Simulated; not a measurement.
# CrPdO2 (R-3m): further runs, part 3 of 3

### 6 Relaxation of cell and atoms, LDA, collinear spin, ferromagnetic start

File input.yaml:

```yaml
crystal:
  lattice:
    - [1.4720562901, 0.8498920953, 6.0193976397]
    - [-1.4720562901, 0.8498920953, 6.0193976397]
    - [0.0, -1.6997841907, 6.0193976397]
  atoms:
    - { symbol: Pd, position: [0.0, 0.0, 0.0] }
    - { symbol: Cr, position: [0.5, 0.5, 0.5], spin: 3.0 }
    - { symbol: O, position: [0.11132591, 0.11132591, 0.11132591] }
    - { symbol: O, position: [0.88867409, 0.88867409, 0.88867409] }
hamiltonian:
  xc: lda
  pseudopotentials: { kind: paw }
magnetization:
  spin_polarized: true
kpoints:
  mp_grid: { grid: [10, 10, 10] }
scf:
  occupations: { method: fermi_dirac, width: 0.05 }
output:
  forces: true
  stress: true
relax:
  f_tol: 0.01
  max_steps: 40
  cell: { stress_tol: 0.05 }
```

Potentials or basis: built-in PAW.

Run with:

```bash
> dft run input.yaml --threads 2 --pin off --max-ram 5632MiB --backend cpu --events-out ev --progress --plain --runs-dir out
```

The program printed:

```text
Warning: RAYON_NUM_THREADS=2 ignored (pool sized by the plan → 2); use --threads N
basis.fft_grid_basis auto: the FFT boxes are laid along the combinations [[1, 0, -1], [0, 1, -1], [0, 0, 1]] of the cell's own vectors, 2.944, 2.944 and 6.255 Å long. The dense box has 20×20×45 points. Along the cell's own vectors, as sized, it would have 45×45×45, 5.06 times as many. Of the 12 symmetry operations that the crystal satisfies within crystal.symmetry.tolerance (time reversal apart; of a slab, those that keep its plane) the dense box along the cell's own vectors carries 12, and the one as laid loses 8 of those. basis.fft_grid_basis: typed keeps the cell's own vectors: state it where this run's energies or levels are differenced outside the engine with another run's, or held beside a run that keeps those vectors.
Engine: dft, x86_64-unknown-linux-gnu
Pseudopotentials: kind: paw
Pseudopotential: Pd, paw, valence charge 18, recommended cutoff 420 eV (normal), Pd.paw
Pseudopotential: Cr, paw, valence charge 14, recommended cutoff 420 eV (normal), Cr.paw
Pseudopotential: O, paw, valence charge 6, recommended cutoff 420 eV (normal), O.paw
Functional definition: SPW92
  exchange = slater_x
  correlation = pw_c
Crystal: 4 atoms, lattice volume = 45.185 Å³
Basis set: ecut = 420 eV, 885 PW (Γ), FFT grids on a1−a3, a2−a3, a3
Bands: 29, of which v1, the nominal top of the filled ones, is band 22 counted from 1 (21 counted from 0)
Symmetry: 12 space group operations
Space group: R-3m (ITA 166), of the structure as read, at distance tolerance 3.6e-5 Å
Magnetic group: BNS 166.97 (UNI 1327), of the structure as read, at distance tolerance 3.6e-5 Å
k-points: 116 of 1000
Non-local potential: Pd, projectors of the file, l = 0: 2, l = 1: 2, l = 2: 2, l = 3: 1
Non-local potential: Cr, projectors of the file, l = 0: 3, l = 1: 2, l = 2: 3, l = 3: 1
Non-local potential: O, projectors of the file, l = 0: 2, l = 1: 2, l = 2: 1
PAW form: soft (Blöchl's): semilocal exchange-correlation on the pseudo side does not see the compensation charge
PAW frozen core: Pd, regenerated for the run's functional, and the local potential with it (the file was generated under x = pbe(κ = 0.804, μ = 0.2195149727645171), c = pbe(β = 0.06672455060314922))
PAW frozen core: Cr, regenerated for the run's functional, and the local potential with it (the file was generated under x = pbe(κ = 0.804, μ = 0.2195149727645171), c = pbe(β = 0.06672455060314922))
PAW frozen core: O, regenerated for the run's functional, and the local potential with it (the file was generated under x = pbe(κ = 0.804, μ = 0.2195149727645171), c = pbe(β = 0.06672455060314922))
PAW one-centre angular grid: Pd, 590 points (default); XC on 64 Gauss nodes
PAW one-centre angular grid: Cr, 590 points (default); XC on 64 Gauss nodes
PAW one-centre angular grid: O, 110 points (default); XC on 64 Gauss nodes
Initial density: superposition of atomic densities (chi_scale 0.1, normalization cell, long waves kept (reshape's long-wave potential 0.23 eV rms))
Starting moments: Σ|m| = 3 μB on 1 of 4 sites
Initial wavefunctions: pseudopotential atomic-orbital guess
Functional: x = slater, c = lda
SCF iter   1: F=—  HF=-11279.965489 eV  |F-HF|=—  |Δ(HF+E_count)|=         —  Δρ=7.24e-2 (↑7.24e-2 ↓6.00e-2)  dr2=8.26e0  dr2_m=2.43e-1  M=2.730 μB ∫|m|=2.875 μB  β_m=0.30  ethr=3.10e-3  ⟨swp⟩=5.5  Hψ=24012  notcnv=0
Mixer restart at iter 1: flushing history
preconditioner: auto → Kerker (q_TF=auto, 2.716 Å⁻¹)  [metal: Δε(μ)=0.059 eV  Ē_g=10.322 eV  σ=0.050 eV  W_gap=0.27  n_scr=16 (ndim 8)  ℏωp=29.2 eV  f_vac=0.000  D(μ)=1.49/eV (n_scr^D=4)]
spin=Collinear: Kerker preconditioning applied to the charge; magnetization (m = ρ↑ − ρ↓) channel mixes plain (no charge-response kernel on spin).
SCF iter   2: F=—  HF=-11278.838917 eV  |F-HF|=—  |Δ(HF+E_count)|=    1.13e0  Δρ=3.91e-2 (↑3.91e-2 ↓3.56e-2)  dr2=1.46e0  dr2_m=1.43e-1  M=2.810 μB ∫|m|=2.935 μB  β_m=0.43  ethr=3.10e-3  ⟨swp⟩=2.0  Hψ=11459  notcnv=0  defer=192
SCF iter   3: F=—  HF=-11278.406708 eV  |F-HF|=—  |Δ(HF+E_count)|=   4.32e-1  Δρ=1.48e-2 (↑1.39e-2 ↓1.48e-2)  dr2=1.59e-1  dr2_m=2.26e-2  M=2.777 μB ∫|m|=2.902 μB  β_m=0.58  ethr=3.10e-3  ⟨swp⟩=2.0  Hψ=9668  notcnv=0  defer=293
SCF iter   4: F=—  HF=-11278.359466 eV  |F-HF|=—  |Δ(HF+E_count)|=         —  Δρ=5.17e-3 (↑5.17e-3 ↓3.42e-3)  dr2=3.07e-2  dr2_m=9.98e-4  M=2.717 μB ∫|m|=2.851 μB  β_m=0.58  ethr=3.61e-4  ⟨swp⟩=2.5  Hψ=12543  notcnv=0  defer=308
Mixer restart at iter 4: flushing history
SCF iter   5: F=—  HF=-11278.360290 eV  |F-HF|=—  |Δ(HF+E_count)|=   8.24e-4  Δρ=2.84e-3 (↑2.84e-3 ↓2.13e-3)  dr2=5.45e-3  dr2_m=1.35e-3  M=2.754 μB ∫|m|=2.895 μB  β_m=0.55  ethr=6.98e-5  ⟨swp⟩=2.1  Hψ=8740  notcnv=0  defer=308
SCF iter   6: F=—  HF=-11278.358857 eV  |F-HF|=—  |Δ(HF+E_count)|=   1.43e-3  Δρ=1.19e-3 (↑1.19e-3 ↓1.17e-3)  dr2=2.40e-3  dr2_m=3.24e-5  M=2.738 μB ∫|m|=2.877 μB  β_m=0.66  ethr=1.24e-5  ⟨swp⟩=2.2  Hψ=10336  notcnv=0  defer=308
SCF iter   7: F=—  HF=-11278.358588 eV  |F-HF|=—  |Δ(HF+E_count)|=   2.69e-4  Δρ=6.25e-4 (↑6.25e-4 ↓5.58e-4)  dr2=4.17e-4  dr2_m=5.53e-5  M=2.746 μB ∫|m|=2.888 μB  β_m=0.75  ethr=5.44e-6  ⟨swp⟩=1.5  Hψ=7679  notcnv=0  defer=308
SCF iter   8: F=—  HF=-11278.358515 eV  |F-HF|=—  |Δ(HF+E_count)|=   7.21e-5  Δρ=3.70e-4 (↑3.70e-4 ↓1.74e-4)  dr2=9.96e-5  dr2_m=1.23e-5  M=2.745 μB ∫|m|=2.888 μB  β_m=0.71  ethr=9.48e-7  ⟨swp⟩=2.1  Hψ=9323  notcnv=0  defer=308
[... 117 lines left out ...]
SCF iter   8: F=—  HF=-11278.458447 eV  |F-HF|=—  |Δ(HF+E_count)|=  1.46e-11  Δρ=1.65e-7 (↑1.65e-7 ↓7.06e-8)  dr2=4.51e-11  dr2_m=1.25e-12  M=2.672 μB ∫|m|=2.806 μB  β_m=0.73  ethr=1.00e-12  ⟨swp⟩=1.0  Hψ=6728  notcnv=0
SCF iter   9: F=-11278.458447 eV  HF=-11278.458447 eV  |F-HF|=3.64e-12  |Δ(HF+E_count)|=    0.00e0  Δρ=3.53e-8 (↑3.53e-8 ↓1.81e-8)  dr2=1.97e-12  dr2_m=5.96e-14  M=2.672 μB ∫|m|=2.806 μB  ethr=1.00e-12  ⟨swp⟩=1.9  Hψ=16080  notcnv=0
SCF 9 converged in 9 iterations: F = -11278.458447 eV  dr2 = 1.97e-12
relax step   9: F+E_penalty+E_count = -11278.45844727 eV  Δ(F+E_penalty+E_count) = +4.311e-4 eV  max|allowed force component| = 9.459e-5 eV/Å  Δτ_max = 0.0000 Å  P = -0.011 GPa  Ω = 42.565 Å³  stress off target by 1.27e-2 GPa  SCF on the basis re-selected at this cell (its energy is not comparable with the rows above)  (9 SCF iters)
basis re-selected at this cell: Δ(F+E_penalty+E_count) = +4.311e-4 eV, ΔP = -0.010 GPa vs the last step (what re-selecting the basis moved, of the pressure what is left beyond the Pulay correction that the steps carried, after the strain that the cell walked since its last selection, with what the two solves' SCF thresholds leave and, on support functions, any second-order correction that the steps lacked; it is no measure of the basis error at this ecutwfc). This SCF's stress stands 1.27e-2 GPa from its target on what of the cell is left free (relax.cell.stress_tol is 5.00e-2 GPa) and its largest allowed force component is 9.46e-5 eV/Å (relax.f_tol is 1.00e-2 eV/Å): within both
SCF converged after 9 iterations
Magnetization: 2.6723 μB (23.3361 up, 20.6639 down)
Absolute magnetization: 2.8075 μB (∫|ρ↑−ρ↓|, with the PAW one-centre terms)
Spin contamination: 0.1286 ħ² per cell (⟨S²⟩ above its minimum at these occupations)
Per-site moments (μB) at R_I (Å): [(-0.0375643712284126, 0.818213534921881), (2.161194184550461, 0.7966535343553639), (0.019595165895145854, 0.7966535343553639), (0.01959516589514574, 0.7966535343553641)]
Free energy (F): -11278.458447 eV
Harris-Foulkes:  -11278.458447 eV  (|F-HF|=3.64e-12)
Internal energy: -11278.439262 eV  (E = F + TS)
E sigma→0 (E₀):  -11278.448855 eV
Entropy (-TS):   -0.019185 eV (-4.796 meV/atom)
Fermi energy:    14.665828 eV
--- Per-component energies (eV) ---
  E_band       = -395.164864
  E_kinetic    = 1205.110156
  E_local      = -4061.531114  (includes V_loc(G=0)·N_el)
  E_nonlocal   = 409.655375
  E_hartree    = 1635.526636
  E_xc         = -449.761971
  E_vxc        = -573.653035  (∫ρ·V_xc dr)
  E_paw        = -5059.212809  (= ΣΔE_a)
  E_vpaw       = -645.805366  (= ΣTr[D̂ρ^β])
  E_aug_tail   = 0.005837  (compensation charges beyond the density's cutoff)
  E_ewald      = -4959.471074
  E_core_change = 1.239701  (= ΣΔE_core)
  E_smearing   = -0.019185  (= −TS)
  E_closure    = -0.000000  (closes the sum)
  Σ components = -11278.458447   (vs F -11278.458447, Δ=0.00e0)
--- Forces (eV/Å), atoms counted from 1 ---
  atom   1  Pd    -0.00000000    -0.00000000    -0.00000000
  atom   2  Cr     0.00000000    -0.00000000    -0.00000000
  atom   3  O      0.00000000     0.00000000    -0.00009459
  atom   4  O      0.00000000    -0.00000000     0.00009459
  max |Σ_I F_I| component: 1.74e-29 eV/Å
--- Stress (GPa, compression-positive) ---
       -0.012651       0.000000      -0.000000
        0.000000      -0.012651      -0.000000
       -0.000000      -0.000000      -0.006396
  P = ⅓ Tr σ = -0.0106 GPa (-0.106 kbar)
--- Relaxed structure (7 steps of the walk, 7 accepted, 2 SCFs on fresh bases) ---
  F+E_penalty+E_count = -11278.45844727 eV   max|allowed force component| = 9.459e-5 eV/Å   (the final SCF, on the basis selected at the relaxed cell)
  cell:  # Å, volume = 42.5653 Å³
    - [1.4385880732769343, 0.8305692113429837, 5.937341173108899]
    - [-1.4385880732769343, 0.8305692113429837, 5.937341173108899]
    - [-4.06339617437829e-33, -1.661138422735285, 5.9373411731019985]
  atoms:
    - { symbol: Pd, position: [-3.6023610247824755e-20, -3.602361024782431e-20, -3.602361024676468e-20] }
    - { symbol: Cr, position: [0.49999999999999994, 0.49999999999999994, 0.5] }
    - { symbol: O, position: [0.11136005750809455, 0.11136005750809455, 0.11136005750809456] }
    - { symbol: O, position: [0.8886399424919054, 0.8886399424919054, 0.8886399424919054] }
```

It took 43 s on 2 threads of Intel Xeon Platinum 8488C (Sapphire Rapids), shared host; peak memory 0.58 GiB.

What came out:

```yaml
Free_energy: -11278.4584 eV
Relaxed_volume: 10.64 Å³/atom
Relaxed_cell: a = 6.165 Å, b = 6.165 Å, c = 6.165 Å, α = 26.99°, β = 26.99°, γ = 26.99°
Space_group_after_relaxing_to_0.05_Å: R-3m (No. 166)
Energy_gained_by_relaxing: 25.0 meV/atom
Ionic_steps: 9
Pressure_after_relaxing: 0.0 GPa
Net_moment: 2.67 μB per cell
Absolute_moment: 2.81 μB per cell
Site_moments: Pd -0.04; Cr +2.16; O +0.02 μB
```

Step by step:
| step | energy change (eV) | largest force (eV/Å) | volume (Å³) |
| --- | --- | --- | --- |
| 1 | 0.0000 | 0.3271 | 45.18 |
| 2 | -0.0965 | 0.2683 | 43.30 |
| 3 | -0.1101 | 0.0606 | 42.56 |
| 4 | -0.1099 | 0.0200 | 42.63 |
| 5 | -0.1099 | 0.0002 | 42.65 |
| 6 | -0.0998 | 0.0005 | 42.65 |
| 7 | -0.1004 | 0.0019 | 42.56 |
| 8 | -0.1004 | 0.0000 | 42.57 |
| 9 | -0.1000 | 0.0001 | 42.57 |

Final structure:
```
Pd Cr O
1.0
     1.43859    0.83057    5.93734
    -1.43859    0.83057    5.93734
     0.00000   -1.66114    5.93734
Pd Cr O
1 1 2
Direct
  0.00000 0.00000 0.00000
  0.50000 0.50000 0.50000
  0.11136 0.11136 0.11136
  0.88864 0.88864 0.88864
```

Caveat: the plane-wave basis is chosen anew once the cell has moved, so the energies of steps on either side of that aren't comparable; the pressure holds a Pulay correction of +0.9 GPa for the finite cutoff; a cell with one magnetic atom can't hold antiferromagnetic order, which such compounds often take; the PAW data sets come from PBE, with cores solved anew for the run's functional, which leaves a small shift of forces and pressure.

### 7 Summary

| task | level | cell | smearing | pressure (GPa) | moment (μB) | relaxed volume (Å³/atom) |
| --- | --- | --- | --- | --- | --- | --- |
| relaxation of cell and atoms | RPBE | relaxed | fermi-dirac 0.05 eV | 0.0 | 2.82 | 11.90 |
| relaxation of cell and atoms | revPBE | relaxed | fermi-dirac 0.05 eV | 0.0 | 2.82 | 11.80 |
| relaxation of cell and atoms | BLYP | relaxed | fermi-dirac 0.05 eV | 0.0 | 2.81 | 12.02 |
| single point | PBE | as given | gaussian 0.012 eV | 3.7 | 2.80 | - |
| relaxation of cell and atoms | LDA | relaxed | fermi-dirac 0.05 eV | 0.0 | 2.67 | 10.64 |

Alike in all rows: potentials or basis built-in PAW; spin collinear, ferromagnetic start; k mesh 10 × 10 × 10; cutoff (eV) 420.

Caveats: a cell with one magnetic atom can't hold antiferromagnetic order, which such compounds often take; the plane-wave basis is chosen anew once the cell has moved, so the energies of steps on either side of that aren't comparable (some runs); the PAW data sets come from PBE, with cores solved anew for the run's functional, which leaves a small shift of forces and pressure (some runs); semilocal functionals often make such compounds metallic where correlation or magnetic order opens a gap, which also shifts bond lengths (some runs).

Absolute energies hang on the potentials; compare differences alone.
